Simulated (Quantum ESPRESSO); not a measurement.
The system is AlAs.

```
CELL_PARAMETERS angstrom
0.00000 2.83040 2.83040
2.83040 0.00000 2.83040
2.83040 2.83040 0.00000
ATOMIC_POSITIONS crystal
As 0.75000 0.75000 0.75000
Al 0.00000 0.00000 0.00000
```

Base run:

```yaml
Program: Quantum ESPRESSO 7.5
Functional: LDA
Potentials_or_basis: SG15 PBE 1.2
Cutoff: 1020 eV
Density_cutoff: 4082 eV
k_mesh: 8 × 8 × 8
Occupations: fermi-dirac, width 0.05 eV
Spin: no spin polarisation
```

Its results: band gap on the k mesh 1.24 eV, indirect (least direct gap 1.78 eV); pressure 0.1 GPa.

After a change of settings the same cell gave: band gap on the k mesh 1.32 eV, indirect (least direct gap 1.95 eV); pressure 1.8 GPa. Which change was it?
A. functional from LDA to rSCAN; k mesh from 8 × 8 × 8 to 6 × 6 × 6
B. functional from LDA to AM05
C. functional from LDA to RPBE
D. functional from LDA to SCAN; k mesh from 8 × 8 × 8 to 6 × 6 × 6

B.

AM05 binds less tightly than LDA, so the same cell stands under more pressure.

Caveats: the potentials were made for another functional, which shifts forces and pressure.

Run times: 10 timed runs behind this (inputs of 2 atoms) took 55 s to 7 min of wall time each (median 58 s), on one thread of Intel Xeon Platinum 8223CL (Skylake/Cascade Lake). Of these: AM05 band structure, 57 s; SCAN band structure, 7 min. This isn't a like-for-like benchmark. The hosts were shared with other jobs, which can slow a run.
